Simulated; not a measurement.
The system is NbPd3.

```xyz
4
Lattice="-1.9350 1.9350 3.9800 1.9350 -1.9350 3.9800 1.9350 1.9350 -3.9800" Properties=species:S:1:pos:R:3 pbc="T T T"
Pd    0.0000    0.0000    3.9800
Pd    1.9350    0.0000    1.9900
Pd    0.0000    1.9350    1.9900
Nb    0.0000    0.0000    0.0000
```

Base run:

* Program: an electronic-structure code
* Functional: LDA
* Potentials or basis: all-electron LAPW, scalar-relativistic
* Cutoff: 251 eV (chosen from the basis error)
* Basis error allowed: 0.002 eV/atom
* k mesh: 10 × 10 × 10
* Occupations: fermi-dirac, width 0.05 eV
* Spin: no spin polarisation

Its results: pressure -4.4 GPa.

Task: The run is repeated on the same cell with these changes: functional from LDA to PBEsol. What comes out?

Result: Pressure 1.0 GPa.

PBEsol binds less tightly than LDA, so the same cell stands under more pressure.

Wall time of the runs with 4 atoms in the input: PBEsol band structure, 98 s; LDA band structure, 99 s. They ran on 2 threads of Arm Neoverse V2. This isn't a like-for-like benchmark. The hosts were shared with other jobs. The program was a development build.
